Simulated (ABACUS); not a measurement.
**MgSe under changes of volume**

One of the cells (26.301 Å³/atom); the others are scaled copies at fixed shape and fractional positions:

```
CELL_PARAMETERS angstrom
4.22147 0.00000 0.00000
-2.11073 3.65590 0.00000
0.00000 0.00000 6.81672
ATOMIC_POSITIONS crystal
Se 0.33333 0.66667 0.37669
Se 0.66667 0.33333 0.87669
Mg 0.33333 0.66667 0.99831
Mg 0.66667 0.33333 0.49831
```

The cell comes from a database or a generator and needn't be the stable form of this composition.

* Program: ABACUS 3.10.1
* Functional: PBE
* Potentials or basis: PseudoDojo NC SR 0.4.1 PBE standard
* Cutoff: 1184 eV
* Density cutoff: 4735 eV
* Basis: plane waves
* k mesh: 7 × 7 × 4
* Occupations: fermi-dirac, width 0.05 eV
* Spin: no spin polarisation

| volume (Å³/atom) | energy over the lowest point (meV/atom) | pressure (GPa) | gap on the mesh (eV) | largest force (eV/Å) |
| --- | --- | --- | --- | --- |
| 24.723 | 30.23 | 4.6 | 2.93 | 0.018 |
| 25.249 | 17.07 | 3.4 | 2.83 | 0.015 |
| 25.775 | 7.91 | 2.2 | 2.74 | 0.013 |
| 26.301 | ? | ? | ? | ? |
| 26.827 | 0.00 | 0.2 | 2.57 | 0.005 |
| 27.353 | 0.65 | -0.6 | 2.49 | 0.003 |
| 27.879 | 4.10 | -1.4 | 2.41 | 0.004 |

**Question.** What does the run at 26.301 Å³/atom give?

**Answer.** Energy over the lowest point 2.30 meV/atom; pressure 1.2 GPa; gap on the mesh 2.65 eV; largest force 0.007 eV/Å.

Worked out: A Birch-Murnaghan fit of order 3 (a polynomial in V^(-2/3)) to the other rows has its minimum at 26.96 Å³/atom with B0 = V·E''(V) = 46 GPa and B' = 3.6 at fixed shape and positions, which overstates the stiffness. It gives 2.30 meV/atom at 26.301 Å³/atom, against the run's 2.30, and -dE/dV = 1.2 GPa, against 1.2. A straight line through the other rows of the gap, of slope -4.3 eV per unit of ln V (its deformation potential), gives 2.66 eV, against the run's 2.65.

Energies are extrapolated to zero smearing.

Spin-orbit coupling on Se is left out.

Time and hardware: 7 timed runs behind this (PBE equation of state; inputs of 4 atoms) needed 10 to 16 s of wall time each (median 15 s), on 4 MPI ranks of AMD EPYC 9R45 (Zen 5). Launch command: `OMP_NUM_THREADS=1 mpirun -np 4 abacus > log`. The hosts were shared with other jobs, which can slow a run.
